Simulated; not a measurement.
## Equilibrium volume of HfN by functional

Space group Fm-3m (No. 225). a = 4.518 Å, b = 4.518 Å, c = 4.518 Å, α = 90.00°, β = 90.00°, γ = 90.00°
```json
{"atom": "Hf", "site": "4a", "symmetry": "m-3m", "x": "0.0000", "y": "0.0000", "z": "0.0000"}
{"atom": "N", "site": "4b", "symmetry": "m-3m", "x": "0.5000", "y": "0.0000", "z": "0.0000"}
```

The runs use the primitive cell with vectors (0.000, 2.259, 2.259), (2.259, 0.000, 2.259), (2.259, 2.259, 0.000) Å, to which the k mesh refers.

The geometry is COD entry 1539063, unchecked; take it as a test cell.

Spin polarisation is left out, and whether a magnetic state lies lower isn't shown here.

No spin–orbit coupling, which matters for the heavy atoms here.

All-electron LAPW, scalar-relativistic.

Numerical set-up: a Γ-centred 10×10×10 k mesh, Fermi–Dirac smearing of 0.03 eV, basis error target 1 meV/atom, no spin polarisation.

With PBE, a Birch–Murnaghan fit over five volumes gives V0 = 11.76 Å³/atom, B0 = 262.9 GPa and B0′ = 4.26. At the listed cell (11.53 Å³/atom) the functionals give these pressures:

```json
{"functional": "PBE", "P (GPa)": "5.50"}
{"functional": "LDA", "P (GPa)": "-9.26"}
{"functional": "PBEsol", "P (GPa)": "-2.97"}
{"functional": "r²SCAN", "P (GPa)": "1.44"}
```

Task: Taking the stiffness at this cell, B = B0 + B0′P = 286.3 GPa, to hold for all functionals, estimate each one's zero-pressure volume for this shape.

Result: Murnaghan's form from the cell, V0 = V (1 − B0′P/B)^(−1/B0′), gives LDA 11.18, PBEsol 11.41, r²SCAN 11.59 Å³/atom, against 11.76 for PBE; in length, LDA -1.7 %, PBEsol -1.0 %, r²SCAN -0.5 % from PBE. Each functional's own stiffness differs, by 20 to 30 % at times, and the shifts of volume are uncertain by as much.

Task: A second LDA run at V/V(cell) = 0.96 gives 2.42 GPa. Use both LDA points to improve its estimate.

Result: The mean modulus over that step is −ΔP/Δln V = 286 GPa. A Murnaghan curve with the same B0′ through both points has B0 = 301 GPa and V0 = 11.15 Å³/atom, which confirms the first estimate of 11.18.

Task: A second PBEsol run at V/V(cell) = 1.04 gives -12.74 GPa. Use both PBEsol points to improve its estimate.

Result: The mean modulus over that step is −ΔP/Δln V = 249 GPa. A Murnaghan curve with the same B0′ through both points has B0 = 283 GPa and V0 = 11.40 Å³/atom, which confirms the first estimate of 11.41.

Task: A second r²SCAN run at V/V(cell) = 1.04 gives -8.95 GPa. Use both r²SCAN points to improve its estimate.

Result: The mean modulus over that step is −ΔP/Δln V = 265 GPa. A Murnaghan curve with the same B0′ through both points has B0 = 282 GPa and V0 = 11.59 Å³/atom, which confirms the first estimate of 11.59.

Run times: 14 timed runs behind this (inputs of 2 atoms) took 7.5 to 20 s of wall time each (median 11 s), on one thread of Arm Neoverse V1 or Intel Xeon 6975P-C (Granite Rapids), where recorded. Launch command of the longest: `dft run input.yaml --threads 1 --pin off --max-ram 2048MiB --backend cpu --events-out ev --progress --plain --runs-dir out`. Some hosts were shared, so the times are rough. The program was a development build.
